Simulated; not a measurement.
# MnSe: projected density of states with LDA+U

The system is MnSe.

```
CELL_PARAMETERS angstrom
0.00000 2.91000 2.91000
2.91000 0.00000 2.91000
2.91000 2.91000 0.00000
ATOMIC_POSITIONS crystal
Se 0.75000 0.75000 0.75000
Mn 0.00000 0.00000 0.00000
```

* Program: an electronic-structure code
* Task: projected density of states
* Functional: LDA
* Potentials or basis: built-in PAW
* Cutoff: 420 eV (not typed: the program's choice for these potentials)
* k mesh: 8 × 8 × 8
* Occupations: fermi-dirac, width 0.05 eV
* Spin: collinear spin, ferromagnetic start
* Starting moments: [0.0, 4.0] μB
* Hubbard terms: Mn d U = 8 eV
* Hubbard projectors: ortho-atomic (the default)
* Double counting: fll (the default)

| Property | Result |
| --- | --- |
| Pressure | 4.0 GPa |
| Band gap on the k mesh | 0.92 eV, direct |
| Net moment | 5.00 μB per cell |
| Absolute moment | 5.03 μB per cell |
| Site moments | Se -0.01; Mn +4.49 μB |

Levels at points of the mesh, in eV from the valence-band top:
Spin up:
```tsv
k point	band 14	band 15	band 16	band 17	band 18	band 19	band 20	band 21	band 22
(0.00, 0.00, 0.00)	-7.48	-7.48	0.00	0.00	0.00	0.92	5.73	5.73	5.73
(0.00, 0.00, -0.50)	-7.41	-7.03	-5.08	-0.98	-0.98	2.71	6.20	6.20	7.27
(0.00, -0.50, -0.50)	-7.35	-7.06	-4.32	-2.41	-2.41	2.58	4.07	9.63	10.68
```
Spin down:
```csv
k point,band 9,band 10,band 11,band 12,band 13,band 14,band 15,band 16,band 17,band 18
"(0.00, 0.00, 0.00)",-46.16,-13.18,-1.69,-1.69,-1.69,1.68,4.21,4.21,5.62,5.62
"(0.00, 0.00, -0.50)",-46.16,-12.52,-4.58,-1.86,-1.86,3.08,4.22,4.22,4.64,4.66
"(0.00, -0.50, -0.50)",-46.17,-12.31,-4.32,-2.42,-2.42,2.01,3.31,4.33,4.33,4.59
```

States per cell in windows of 1 eV (zero at the valence-band top; states under -8 eV left out):
| from (eV) | up | down | Mn 3d up | Mn 3d down | Se 4p up | Se 4p down | Mn 4s up | Mn 4s down |
| --- | --- | --- | --- | --- | --- | --- | --- | --- |
| -8.0 | 4.50 | 0.00 | 4.28 | 0.00 | 0.18 | 0.00 | 0.02 | 0.00 |
| -7.0 | 0.50 | 0.00 | 0.43 | 0.00 | 0.01 | 0.00 | 0.01 | 0.00 |
| -6.0 | 0.00 | 0.00 | 0.00 | 0.00 | 0.00 | 0.00 | 0.00 | 0.00 |
| -5.0 | 0.59 | 0.36 | 0.03 | 0.01 | 0.41 | 0.29 | 0.14 | 0.06 |
| -4.0 | 0.31 | 0.74 | 0.03 | 0.02 | 0.21 | 0.59 | 0.05 | 0.10 |
| -3.0 | 0.81 | 1.25 | 0.05 | 0.07 | 0.68 | 1.13 | 0.03 | 0.02 |
| -2.0 | 0.90 | 0.65 | 0.05 | 0.07 | 0.79 | 0.56 | 0.01 | 0.00 |
| -1.0 | 0.39 | 0.00 | 0.03 | 0.00 | 0.35 | 0.00 | 0.00 | 0.00 |
| 0.0 | 0.00 | 0.00 | 0.00 | 0.00 | 0.00 | 0.00 | 0.00 | 0.00 |
| 1.0 | 0.01 | 0.00 | 0.00 | 0.00 | 0.00 | 0.00 | 0.01 | 0.00 |
| 2.0 | 0.10 | 0.32 | 0.00 | 0.16 | 0.02 | 0.00 | 0.04 | 0.03 |
| 3.0 | 0.58 | 1.42 | 0.00 | 0.92 | 0.07 | 0.03 | 0.18 | 0.15 |
| 4.0 | 0.47 | 3.16 | 0.00 | 2.70 | 0.06 | 0.08 | 0.12 | 0.11 |
| 5.0 | 0.81 | 0.98 | 0.00 | 0.54 | 0.09 | 0.08 | 0.14 | 0.12 |
| 6.0 | 0.89 | 0.96 | 0.00 | 0.23 | 0.04 | 0.10 | 0.04 | 0.14 |
| 7.0 | 0.63 | 1.00 | 0.00 | 0.11 | 0.03 | 0.05 | 0.04 | 0.05 |

Eigenvalues of the final occupation matrices:
| site | spin | trace | eigenvalues |
| --- | --- | --- | --- |
| site 1 | 1 | 4.98 | 1.00 1.00 1.00 1.00 1.00 |
| site 1 | 2 | 0.18 | 0.02 0.02 0.05 0.05 0.05 |

It took 8.5 s on 2 threads of Arm Neoverse V2 (shared host), peak memory 0.38 GiB.

Caveat: the magnetic or orbital state may not be the lowest; a cell with one magnetic atom can't hold antiferromagnetic order, which such compounds often take; the PAW data sets come from PBE, with cores solved anew for the run's functional, which leaves a small shift of forces and pressure; the density of states is complete only up to the lowest level of the last band computed. The state reached can hang on the start; a lower one may exist.
